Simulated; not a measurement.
**TiNi: frozen-core PAW against all-electron methods**

```xyz
4
Lattice="2.7999 0.0000 0.0000 -0.0013 4.1711 0.0000 -0.4519 -0.0091 4.6491" Properties=species:S:1:pos:R:3 pbc="T T T"
Ti    0.8971    1.0382    3.3086
Ti    1.4496    3.1238    1.3404
Ni    2.3688    3.1231    3.8213
Ni   -0.0221    1.0389    0.8278
```

Atom numbers follow the list: Ti1, Ti2, Ni3, Ni4.

Structure from Materials Project entry mp-1179013 (possibly hypothetical), not relaxed further.

Spin polarisation is left out, and whether a magnetic state lies lower isn't shown here.

Methods: DFT, r2SCAN, PAW with the program's default frozen-core files, scalar-relativistic; DFT, r2SCAN, all-electron PAW with datasets made for the crystal, scalar-relativistic; DFT, r2SCAN, all-electron LAPW, scalar-relativistic.

For PAW: a Γ-centred 12×8×7 k mesh, Fermi–Dirac smearing of 0.05 eV, cutoff 500 eV, no spin polarisation; the PAW files were made with PBE, and the program remakes their frozen cores for this functional. The crystal-made all-electron datasets (AE datasets) take a cutoff of 300 eV at this cell. LAPW targets a basis error of 0.5 meV/atom. The runs share mesh, smearing and spin set-up. Plane-wave (PAW) pressures include the program's estimate of the Pulay term.

Stress and pressure are positive in compression.

Levels count from the Fermi level.

| quantity | PAW | AE datasets | LAPW |
| --- | --- | --- | --- |
| pressure (GPa) | -3.76 | -3.76 | -3.76 |
| stress xx (GPa) | -2.50 | -2.49 | -2.50 |
| stress yy (GPa) | -4.51 | -4.52 | -4.53 |
| stress zz (GPa) | -4.28 | -4.26 | -4.27 |
| stress yz (GPa) | 0.17 | 0.17 | 0.17 |
| stress xz (GPa) | -0.43 | -0.43 | -0.43 |
| force on Ti1, z (eV/Å) | 0.296 | 0.297 | 0.297 |
| force on Ni3, z (eV/Å) | 0.214 | 0.213 | 0.214 |
| highest filled level at Y (eV) | -0.850 | -0.849 | -0.848 |
| lowest empty level at Y (eV) | 0.059 | 0.058 | 0.058 |
| highest filled level at Γ (eV) | -0.731 | -0.733 | -0.733 |
| lowest empty level at Γ (eV) | 0.196 | 0.198 | 0.198 |

Cost: 3 timed runs behind this (inputs of 4 atoms) took 2.7 to 7.2 min of wall time each, on one thread of Arm Neoverse V2. Launch command: `dft run input.yaml --threads 1 --pin off --max-ram 4096MiB --backend cpu --events-out ev --progress --plain --runs-dir out`. The hosts were shared, and the program was a development build.
